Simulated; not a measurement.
**LDA, PBE, PBEsol and r²SCAN on LuSe**

```yaml
crystal:
  lattice:
    - [0.00000, 2.78800, 2.78800]
    - [2.78800, 0.00000, 2.78800]
    - [2.78800, 2.78800, 0.00000]
  atoms:
    - { symbol: Lu, position: [0.00000, 0.00000, 0.00000] }
    - { symbol: Se, position: [0.50000, 0.50000, 0.50000] }
```

Atom numbers follow the list: Lu1, Se2.

Conventional cell: a = 5.576 Å, b = 5.576 Å, c = 5.576 Å, α = 90.00°, β = 90.00°, γ = 90.00°. Lu (atom 1) has 6 Se at 2.79 Å as nearest neighbours. Around Se (atom 2) lie 6 Lu at 2.79 Å.

The cell is COD entry 1538176, as deposited and not checked against the literature; nothing was relaxed.

No spin–orbit coupling, which matters for the heavy atoms here.

One fixed cell is solved with several functionals by LAPW (all electrons), scalar-relativistically. A positive pressure means that the functional wants a larger cell.

Settings: a Γ-centred 9×9×9 k mesh, Fermi–Dirac smearing of 0.02 eV, basis error target 1 meV/atom, no spin polarisation.

```
setting  P (GPa)  lowest level at Γ above −25 eV, from the valence-band top or, without a gap, the Fermi level (eV)
    PBE        ?                                                                                             -15.94
    LDA    -4.07                                                                                             -15.90
 PBEsol    -1.17                                                                                             -15.90
 r²SCAN        ?                                                                                             -16.81
```

(1) Fill in "P (GPa)" for the row "PBE".

(2) What belongs in the row "r²SCAN", column "P (GPa)"?

Answers

(1) 3.02.

(2) 1.52.

Timing: 4 timed runs behind this (inputs of 2 atoms) took 14 to 34 s of wall time each, on one thread (processor not recorded). Launch command of the longest: `dft run input.yaml --threads 1 --pin off --max-ram 2048MiB --backend cpu --events-out ev --progress --plain --runs-dir out`. The program was a development build.
